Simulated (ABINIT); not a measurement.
Cu3N:

```xyz
4
Lattice="3.8070 0.0000 0.0000 0.0000 3.8070 0.0000 0.0000 0.0000 3.8070" Properties=species:S:1:pos:R:3 pbc="T T T"
Cu    0.0000    0.0000    1.9035
Cu    0.0000    1.9035    0.0000
Cu    1.9035    0.0000    0.0000
N     0.0000    0.0000    0.0000
```

Base run:

* Program: ABINIT 10.8.3 (patched build)
* Functional: rPW86PBE
* Potentials or basis: JTH PAW PBE v2.0
* Cutoff: 707 eV
* k mesh: 7 × 7 × 7
* Occupations: fermi-dirac, width 0.05 eV
* Spin: no spin polarisation

Its results: pressure 7.8 GPa.

**Question.** The run is repeated on the same cell with these changes: functional from rPW86PBE to PW91. What comes out?

**Answer.** Pressure 1.9 GPa.

Caveats: the PAW data sets were made with another functional, which shifts forces and pressure a little.

Wall times with 4 atoms in the input: rPW86PBE band structure, 3.7 min; PW91 band structure, 3.8 min. They ran on one thread of Arm Neoverse V1. Each time covers all that its run computed. The hosts were shared with other jobs.
